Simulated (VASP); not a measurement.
AlP: band structure with HSE03

**Measured values to compare with.**

A printed reference work, data compilation reports, for a bulk crystal of AlP at 4.2 K: band gap 2.505 eV (indirect).

Crystal: AlP.

```xyz
2
Lattice="0.0000 2.7255 2.7255 2.7255 0.0000 2.7255 2.7255 2.7255 0.0000" Properties=species:S:1:pos:R:3 pbc="T T T"
P     4.0882    4.0882    4.0882
Al    0.0000    0.0000    0.0000
```

* Program: VASP 6.6.1
* Task: band structure
* Functional: HSE03
* Potentials or basis: VASP PAW PBE potentials, release 64 (P, Al)
* Cutoff: 520 eV
* k mesh: 6 × 6 × 6
* Occupations: gaussian, width 0.02 eV
* Spin: no spin polarisation
* Ladder: gaps
* Grid for exact exchange (PRECFOCK): Fast
* Further INCAR settings: ALGO = Normal; EDIFF = 1e-06

```
Pressure                : 1.2 GPa
Band gap on the k mesh  : 2.09 eV, indirect (least direct gap 4.08 eV)
Band gap along the path : 2.09 eV, indirect (least direct gap 4.08 eV)
```

Levels at the corners of the path, in eV from the valence-band top:
```
point  band 2  band 3  band 4  band 5  band 6  band 7
    Γ    0.00    0.00    0.00    4.08    5.30    5.30
    X   -5.80   -2.30   -2.30    2.09    3.05   12.27
    X   -5.80   -2.30   -2.30    2.09    3.05   12.27
    W   -5.37   -3.44   -3.02    4.97    6.84    6.88
    W   -5.37   -3.44   -3.02    4.97    6.84    6.88
    K   -5.48   -3.70   -1.89    3.00    5.85    9.46
    K   -5.48   -3.70   -1.89    3.00    5.85    9.46
    Γ    0.00    0.00    0.00    4.08    5.30    5.30
    Γ    0.00    0.00    0.00    4.08    5.30    5.30
    L   -6.03   -0.84   -0.84    3.48    5.55    5.55
    L   -6.03   -0.84   -0.84    3.48    5.55    5.55
    U   -5.48   -3.70   -1.89    3.00    5.85    9.46
    U   -5.48   -3.70   -1.89    3.00    5.85    9.46
    W   -5.37   -3.44   -3.02    4.97    6.84    6.88
    W   -5.37   -3.44   -3.02    4.97    6.84    6.88
    L   -6.03   -0.84   -0.84    3.48    5.55    5.55
    L   -6.03   -0.84   -0.84    3.48    5.55    5.55
    K   -5.48   -3.70   -1.89    3.00    5.85    9.46
    U   -5.48   -3.70   -1.89    3.00    5.85    9.46
    X   -5.80   -2.30   -2.30    2.09    3.05   12.27
```

Wall time 3.6 min on 4 MPI ranks on Intel(R) Xeon(R) Platinum 8259CL CPU @ 2.50GHz (Skylake/Cascade Lake) (shared host), peak memory 0.3 GiB a rank.

Measured gap of AlP: 2.505 eV (indirect; 4.2 K; a printed reference work, data compilation). This calculation gives 2.09 eV (-0.42 eV). The value is that of HSE03, without temperature or zero-point motion.

Caveat: the PAW data sets were made with another functional, which shifts forces and pressure a little.
